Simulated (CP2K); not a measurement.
# FeO (Wuestite) (Fm-3m) in CP2K: equation of state

Aim: energy against volume of FeO (Wuestite) in PBEsol, for its equilibrium volume and stiffness.

Everything below comes from runs of CP2K 2026.2. Logs are shortened: lines on timing, memory, paths and dates and some standing lists are left out, and cuts for length are marked.

### 1 The crystal as given

It takes space group Fm-3m (No. 225, cubic). The conventional cell has a = 4.311 Å, b = 4.311 Å, c = 4.311 Å, α = 90.00°, β = 90.00°, γ = 90.00°. Fe (site symmetry m-3m) has 6 O at 2.16 Å as nearest neighbours. O (site symmetry m-3m) is surrounded by 6 Fe at 2.16 Å.

### 2 Single point, PBEsol, collinear spin, ferromagnetic start, 10.01 Å³/atom

File feo_eos.inp:

```
&GLOBAL
  PROJECT feo_eos
  RUN_TYPE ENERGY_FORCE
  PRINT_LEVEL LOW
&END GLOBAL
&FORCE_EVAL
  METHOD QS
  STRESS_TENSOR ANALYTICAL
  &DFT
    BASIS_SET_FILE_NAME BASIS_MOLOPT_UZH
    POTENTIAL_FILE_NAME POTENTIAL_UZH
    UKS T
    MULTIPLICITY 5
    &MGRID
      CUTOFF 600
      REL_CUTOFF 60
      NGRIDS 5
    &END MGRID
    &QS
      METHOD GPW
      EPS_DEFAULT 1.0E-10
    &END QS
    &KPOINTS
      SCHEME MONKHORST-PACK 11 11 11
      GAMMA_CENTERED T
      SYMMETRY T
      SYMMETRY_BACKEND SPGLIB
    &END KPOINTS
    &SCF
      SCF_GUESS ATOMIC
      EPS_SCF 1.0E-6
      MAX_SCF 150
      ADDED_MOS 13 17
      CHOLESKY OFF
      EPS_EIGVAL 1.0E-7
      &DIAGONALIZATION ON
        ALGORITHM STANDARD
      &END DIAGONALIZATION
      &MIXING ON
        METHOD PULAY_MIXING
        ALPHA 0.4
        BETA 1.5
        NBUFFER 6
      &END MIXING
      &SMEAR ON
        METHOD FERMI_DIRAC
        ELECTRONIC_TEMPERATURE [K] 580.226
      &END SMEAR
    &END SCF
    &XC
      &XC_FUNCTIONAL
        &PBE
          PARAMETRIZATION PBESOL
        &END PBE
      &END XC_FUNCTIONAL
    &END XC
    &PRINT
      &KPOINTS ON
      &END KPOINTS
      &MULLIKEN ON
      &END MULLIKEN
      &MO ON
        ENERGIES T
        OCCUPATION_NUMBERS T
        &EACH
          QS_SCF 0
        &END EACH
        ADD_LAST NUMERIC
      &END MO
    &END PRINT
  &END DFT
  &SUBSYS
    &CELL
      A 3.0481959123 0.0000000000 0.0000000000
      B 1.5240979562 2.6398150958 0.0000000000
      C 1.5240979562 0.8799383653 2.4888415404
      PERIODIC XYZ
    &END CELL
    &COORD
      Fe  0.0000000000 0.0000000000 0.0000000000
      O   3.0481959124 1.7598767306 1.2444207702
    &END COORD
    &KIND Fe
      BASIS_SET TZVP-MOLOPT-PBE-GTH-q16
      POTENTIAL GTH-PBE-q16
      MAGNETIZATION 3.0
    &END KIND
    &KIND O
      BASIS_SET TZVP-MOLOPT-PBE-GTH-q6
      POTENTIAL GTH-PBE-q6
    &END KIND
    &PRINT
      &ATOMIC_COORDINATES ON
      &END ATOMIC_COORDINATES
      &CELL ON
      &END CELL
    &END PRINT
  &END SUBSYS
  &PRINT
    &FORCES ON
    &END FORCES
    &STRESS_TENSOR ON
    &END STRESS_TENSOR
  &END PRINT
&END FORCE_EVAL
```

Potentials or basis: POTENTIAL_UZH Fe GTH-PBE-q16, O GTH-PBE-q6; TZVP-MOLOPT-PBE-GTH basis.

Started as:

```sh
$ OMP_NUM_THREADS=1 cp2k.psmp -i feo_eos.inp -o feo_eos.out
```

feo_eos.out:

```text

 CP2K| version string:                                       CP2K version 2026.2
 CP2K| Input file name                                               feo_eos.inp

 GLOBAL| Force Environment number                                              1
 GLOBAL| Basis set file name                                    BASIS_MOLOPT_UZH
 GLOBAL| Potential file name                                       POTENTIAL_UZH
 GLOBAL| MM Potential file name                                     MM_POTENTIAL
 GLOBAL| Coordinate file name                                      __STD_INPUT__
 GLOBAL| Method name                                                        CP2K
 GLOBAL| Project name                                                    feo_eos
 GLOBAL| Run type                                                   ENERGY_FORCE
 GLOBAL| FFT library                                                       FFTW3
[... 6 lines left out ...]
 GLOBAL| Total number of message passing processes                             1
 GLOBAL| Number of threads for this process                                    1
 GLOBAL| CPU model name                                                  UNKNOWN

 CELL| Volume [angstrom^3]:                                            20.026895
 CELL| Vector a [angstrom]:       3.048     0.000     0.000   |a| =     3.048196
 CELL| Vector b [angstrom]:       1.524     2.640     0.000   |b| =     3.048196
 CELL| Vector c [angstrom]:       1.524     0.880     2.489   |c| =     3.048196
 CELL| Angle (b,c), alpha [degree]:                                    60.000000
 CELL| Angle (a,c), beta  [degree]:                                    60.000000
 CELL| Angle (a,b), gamma [degree]:                                    60.000000
 CELL| Numerically orthorhombic:                                              NO
 CELL| Periodicity                                                           XYZ

 CELL_REF| Volume [angstrom^3]:                                        20.026895
 CELL_REF| Vector a [angstrom     3.048     0.000     0.000   |a| =     3.048196
 CELL_REF| Vector b [angstrom     1.524     2.640     0.000   |b| =     3.048196
 CELL_REF| Vector c [angstrom     1.524     0.880     2.489   |c| =     3.048196
 CELL_REF| Angle (b,c), alpha [degree]:                                60.000000
 CELL_REF| Angle (a,c), beta  [degree]:                                60.000000
 CELL_REF| Angle (a,b), gamma [degree]:                                60.000000
 CELL_REF| Numerically orthorhombic:                                          NO
 CELL_REF| Periodicity                                                       XYZ
[... 10 lines left out ...]

  Total number of            - Atomic kinds:                                   2
                             - Atoms:                                          2
                             - Shell sets:                                     2
                             - Shells:                                        18
                             - Primitive Cartesian functions:                 11
                             - Cartesian basis functions:                     59
                             - Spherical basis functions:                     52

  Maximum angular momentum of- Orbital basis functions:                        3
                             - Local part of the GTH pseudopotential:          2
                             - Non-local part of the GTH pseudopotential:      3

 MODULE QUICKSTEP: ATOMIC COORDINATES IN ANGSTROM

   Atom Kind Element         X             Y             Z       Z(eff)     Mass
      1    1 Fe   26      0.000000      0.000000      0.000000  16.0000  55.8450
      2    2 O     8      3.048196      1.759877      1.244421   6.0000  15.9994

 SCF PARAMETERS         Density guess:                                    ATOMIC
                        --------------------------------------------------------
                        max_scf:                                             150
                        max_scf_history:                                       0
                        max_diis:                                              4
[... 5 lines left out ...]
                        --------------------------------------------------------
                        level_shift [a.u.]:                             0.000000
                        added MOs                                        13   17
                        --------------------------------------------------------
                        Mixing method:                              PULAY_MIXING
                                                charge density mixing in g-space
                        --------------------------------------------------------
                        Smear method:                                FERMI_DIRAC
                        Electronic temperature [K]:                        580.2
                        Electronic temperature [a.u.]:                  1.84E-03
                        Accuracy threshold:                             1.00E-10
                        --------------------------------------------------------
                        No outer SCF

 *******************************************************************************
                                    Kpoints
 *******************************************************************************
 BRILLOUIN| K-point scheme                                        Monkhorst-Pack
 BRILLOUIN| K-Point grid                                            11   11   11
 BRILLOUIN| Gamma-centered k-point mesh                                     ON
 BRILLOUIN| K-point symmetry accuracy                               0.100000E-05
 BRILLOUIN| K-Point point group symmetrization                                ON
 BRILLOUIN| Symmetry backend                                             SPGLIB
 BRILLOUIN| Symmetry reduction method                                    SPGLIB
 BRILLOUIN| Wavefunction type                                            COMPLEX
 BRILLOUIN| List of Kpoints [2 Pi/Bohr]                                       56
 BRILLOUIN| Number           Weight            X              Y              Z
 BRILLOUIN|     1           0.00601       -0.45455       -0.45455       -0.45455
 BRILLOUIN|     2           0.01803       -0.45455       -0.45455       -0.36364
 BRILLOUIN|     3           0.01803       -0.45455       -0.45455       -0.27273
 BRILLOUIN|     4           0.01803       -0.45455       -0.45455       -0.18182
 BRILLOUIN|     5           0.01803       -0.45455       -0.45455       -0.09091
 BRILLOUIN|     6           0.00451       -0.45455       -0.45455        0.00000
[... 32 lines left out ...]
 BRILLOUIN|    39           0.01803       -0.36364       -0.27273       -0.27273
 BRILLOUIN|    40           0.03606       -0.36364       -0.27273       -0.18182
 [... further k-points ...]
 *******************************************************************************

 Extrapolation method: initial_guess

 Spin 1

 Number of electrons:                                                         13
 Number of occupied orbitals:                                                 13
 Number of molecular orbitals:                                                26

 Spin 2

 Number of electrons:                                                          9
 Number of occupied orbitals:                                                  9
 Number of molecular orbitals:                                                26

 Number of orbital functions:                                                 52
 Number of independent orbital functions:                                     52

 SCF WAVEFUNCTION OPTIMIZATION

  Step     Update method      Time    Convergence         Total energy    Change
  ------------------------------------------------------------------------------
     1 NoMix/Diag. 0.40E+00   13.0     1.16058598      -139.5272032564 -1.40E+02
     2 Pulay/Diag. 0.40E+00   10.8     0.06261093      -138.6654727491  8.62E-01
     3 Pulay/Diag. 0.40E+00   10.6     0.03223121      -139.1798552000 -5.14E-01
     4 Pulay/Diag. 0.40E+00   10.7     0.01197020      -139.5504591260 -3.71E-01
     5 Pulay/Diag. 0.40E+00   10.7     0.00750594      -139.2990054712  2.51E-01
     6 Pulay/Diag. 0.40E+00   10.7     0.00151336      -139.4152043482 -1.16E-01
     7 Pulay/Diag. 0.40E+00   10.7     0.00053055      -139.4098364786  5.37E-03
     8 Pulay/Diag. 0.40E+00   10.8     0.00019641      -139.4098960422 -5.96E-05
     9 Pulay/Diag. 0.40E+00   10.7     0.00003173      -139.4097123934  1.84E-04
    10 Pulay/Diag. 0.40E+00   10.7     0.00001899      -139.4098211164 -1.09E-04
    11 Pulay/Diag. 0.40E+00   10.7     0.00000968      -139.4098557214 -3.46E-05
    12 Pulay/Diag. 0.40E+00   10.8     0.00000279      -139.4099073698 -5.16E-05
    13 Pulay/Diag. 0.40E+00   10.7     0.00000116      -139.4098791373  2.82E-05
    14 Pulay/Diag. 0.40E+00   10.7     0.00000038      -139.4098728560  6.28E-06

  *** SCF run converged in    14 steps ***

  Electronic density on regular grids:        -21.9999999862        0.0000000138
  Core density on regular grids:               21.9999999995       -0.0000000005
  Total charge density on r-space grids:        0.0000000133
  Total charge density g-space grids:           0.0000000133

  Overlap energy of the core charge distribution:               0.00000000000000
  Self energy of the core charge distribution:               -242.16844993214596
  Core Hamiltonian energy:                                     68.06102892487769
  Hartree energy:                                              51.30501586546333
  Exchange-correlation energy:                                -16.60705451365043
  Electronic entropic energy:                                  -0.00041320018938
  Fermi energy:                                                 0.42003079747026

  Total energy:                                              -139.40987285603529
  Total energy (extrapolated to T->0):                       -139.40966625594061

 MO| ALPHA EIGENVALUES AND OCCUPATION NUMBERS FOR K POINT 1
 MO|
 MO|  Index      Eigenvalue [a.u.]        Eigenvalue [eV]             Occupation
 MO|      1              -2.890617             -78.657700               1.000000
 MO|      2              -1.645896             -44.787111               1.000000
 MO|      3              -1.644241             -44.742067               1.000000
 MO|      4              -1.644241             -44.742066               1.000000
 MO|      5              -0.306321              -8.335431               1.000000
 MO|      6               0.089236               2.428236               1.000000
[... 439 lines left out ...]
 MO|     25               2.038944              55.482494               0.000000
 MO|     26               2.084059              56.710132               0.000000
 MO| Sum:                                                               9.000000
 MO| E(Fermi):            0.420031 a.u.         11.429619 eV
 MO| Band gap:            0.098816 a.u.          2.688927 eV

 [... the levels of further k-points ...]

  Integrated spin density:                                          4.0015309319
  Integrated absolute spin density:                                 4.0147398834

 !-----------------------------------------------------------------------------!
                     Mulliken Population Analysis

 #  Atom  Element  Kind  Atomic population (alpha,beta) Net charge  Spin moment
       1     Fe       1         9.223806     5.452501     1.323693     3.771305
       2     O        2         3.776960     3.546733    -1.323693     0.230226
 # Total charge and spin       13.000765     8.999235     0.000000     4.001531

 !-----------------------------------------------------------------------------!

 ENERGY| Total FORCE_EVAL ( QS ) energy [hartree]           -139.409876165630862

 FORCES| Atomic forces [hartree/bohr]
 FORCES|   Atom     x               y               z               |f|
 FORCES|      1 -3.23218768E-11 -3.03285177E-11 -7.15370266E-12   4.48965274E-11
 FORCES|      2  3.50688755E-11  3.30651097E-11  7.20004447E-12   4.87336450E-11
 FORCES| Sum     2.74699871E-12  2.73659197E-12  4.63418097E-14
 FORCES| Total atomic force                                       3.87776805E-12

 STRESS| Analytical stress tensor [bar]
 STRESS|                        x                   y                   z
 STRESS|      x       -7.59762293048E+04   1.52067202445E+01   1.07529699896E+01
 STRESS|      y        1.52067202445E+01  -7.59934975183E+04   6.10633276479E+00
 STRESS|      z        1.07529699896E+01   6.10633276479E+00  -7.59974804552E+04
 STRESS| 1/3 Trace                                            -7.59890690928E+04
 STRESS| Determinant                                          -4.38786577587E+14

 STRESS| Eigenvectors and eigenvalues of the analytical stress tensor [bar]
 STRESS|                        1                   2                   3
 STRESS| Eigenvalues  -7.60023832745E+04  -7.60018752620E+04  -7.59629487419E+04
 STRESS|      x          -0.559800921194     -0.153958559656      0.814198802835
 STRESS|      y           0.793124076472     -0.384090316038      0.472682587416
 STRESS|      z           0.239952345166      0.910368821432      0.337122353182
```

Run time: 2.8 min. Hardware: 1 thread of Arm Neoverse V2, shared host; peak memory 0.37 GiB.

Results:

| Item | Value |
| --- | --- |
| Free energy | -3793.5357 eV |
| Pressure | -7.6 GPa |
| Net moment | 4.00 μB per cell |
| Absolute moment | 4.01 μB per cell |
| Site moments | Fe +3.77; O +0.23 μB |
| Mulliken charges | Fe +1.32; O -1.32 e |

Caveat: Mulliken charges move with the basis; the potentials were made for another functional, which shifts forces and pressure; the basis of atomic orbitals isn't converged, which shifts pressures, moduli and gaps; a cell with one magnetic atom can't hold antiferromagnetic order, which such compounds often take.

### 3 Single point, PBEsol, collinear spin, ferromagnetic start, 9.81 Å³/atom (volume scaled by 0.98)

Changes to feo_eos.inp since step 2:

```diff
@@ -13,2 +13,3 @@
     MULTIPLICITY 5
+    WFN_RESTART_FILE_NAME previous-RESTART.kp
     &MGRID
@@ -29,3 +30,3 @@
     &SCF
-      SCF_GUESS ATOMIC
+      SCF_GUESS RESTART
       EPS_SCF 1.0E-6
@@ -73,5 +74,5 @@
     &CELL
-      A 3.0481959123 0.0000000000 0.0000000000
-      B 1.5240979562 2.6398150958 0.0000000000
-      C 1.5240979562 0.8799383653 2.4888415404
+      A 3.0277376052 0.0000000000 0.0000000000
+      B 1.5138688026 2.6220976821 0.0000000000
+      C 1.5138688026 0.8740325607 2.4721374026
       PERIODIC XYZ
@@ -80,3 +81,3 @@
       Fe  0.0000000000 0.0000000000 0.0000000000
-      O   3.0481959124 1.7598767306 1.2444207702
+      O   3.0277376052 1.7480651214 1.2360687013
     &END COORD
```

Potentials or basis: POTENTIAL_UZH Fe GTH-PBE-q16, O GTH-PBE-q6; TZVP-MOLOPT-PBE-GTH basis.

Started as:

```sh
$ OMP_NUM_THREADS=1 cp2k.psmp -i feo_eos.inp -o feo_eos.out
```

Run time: 3.1 min. Hardware: 1 thread of Arm Neoverse V2, shared host; peak memory 0.37 GiB.

Results (log left out):

```yaml
Free_energy: -3793.5501 eV
Pressure: -3.9 GPa
Net_moment: 4.00 μB per cell
Absolute_moment: 4.01 μB per cell
Site_moments: Fe +3.77; O +0.23 μB
Mulliken_charges: Fe +1.33; O -1.33 e
```

Caveat: Mulliken charges move with the basis; the potentials were made for another functional, which shifts forces and pressure; the basis of atomic orbitals isn't converged, which shifts pressures, moduli and gaps; a cell with one magnetic atom can't hold antiferromagnetic order, which such compounds often take.

### 4 Single point, PBEsol, collinear spin, ferromagnetic start, 10.21 Å³/atom (volume scaled by 1.02)

Changes to feo_eos.inp since step 3:

```diff
@@ -74,5 +74,5 @@
     &CELL
-      A 3.0277376052 0.0000000000 0.0000000000
-      B 1.5138688026 2.6220976821 0.0000000000
-      C 1.5138688026 0.8740325607 2.4721374026
+      A 3.0683832285 0.0000000000 0.0000000000
+      B 1.5341916143 2.6572978245 0.0000000000
+      C 1.5341916143 0.8857659415 2.5053244151
       PERIODIC XYZ
@@ -81,3 +81,3 @@
       Fe  0.0000000000 0.0000000000 0.0000000000
-      O   3.0277376052 1.7480651214 1.2360687013
+      O   3.0683832286 1.7715318830 1.2526622076
     &END COORD
```

Started as:

```sh
$ OMP_NUM_THREADS=1 cp2k.psmp -i feo_eos.inp -o feo_eos.out
```

Wall time 2.8 min (1 thread of Arm Neoverse V2, shared host); peak memory 0.37 GiB.

The run converged. Its results:

* Free energy: -3793.5125 eV
* Pressure: -10.9 GPa
* Net moment: 4.00 μB per cell
* Absolute moment: 4.02 μB per cell
* Site moments: Fe +3.77; O +0.23 μB
* Mulliken charges: Fe +1.32; O -1.32 e

Caveat: Mulliken charges move with the basis; the potentials were made for another functional, which shifts forces and pressure; the basis of atomic orbitals isn't converged, which shifts pressures, moduli and gaps; a cell with one magnetic atom can't hold antiferromagnetic order, which such compounds often take.

### 5 Single point, PBEsol, collinear spin, ferromagnetic start, 9.61 Å³/atom (volume scaled by 0.96)

Changes to feo_eos.inp since step 4:

```diff
@@ -74,5 +74,5 @@
     &CELL
-      A 3.0683832285 0.0000000000 0.0000000000
-      B 1.5341916143 2.6572978245 0.0000000000
-      C 1.5341916143 0.8857659415 2.5053244151
+      A 3.0069990255 0.0000000000 0.0000000000
+      B 1.5034995128 2.6041375453 0.0000000000
+      C 1.5034995128 0.8680458485 2.4552044232
       PERIODIC XYZ
@@ -81,3 +81,3 @@
       Fe  0.0000000000 0.0000000000 0.0000000000
-      O   3.0683832286 1.7715318830 1.2526622076
+      O   3.0069990255 1.7360916969 1.2276022116
     &END COORD
```

Started as:

```sh
$ OMP_NUM_THREADS=1 cp2k.psmp -i feo_eos.inp -o feo_eos.out
```

It took 2.9 min on 1 thread of Arm Neoverse V2, shared host; peak memory 0.37 GiB.

Results (log left out):

- Free energy: -3793.5549 eV
- Pressure: 0.2 GPa
- Net moment: 4.00 μB per cell
- Absolute moment: 4.01 μB per cell
- Site moments: Fe +3.77; O +0.23 μB
- Mulliken charges: Fe +1.33; O -1.33 e

Caveat: Mulliken charges move with the basis; the potentials were made for another functional, which shifts forces and pressure; the basis of atomic orbitals isn't converged, which shifts pressures, moduli and gaps; a cell with one magnetic atom can't hold antiferromagnetic order, which such compounds often take.

(Continued in part 2 of 2.)
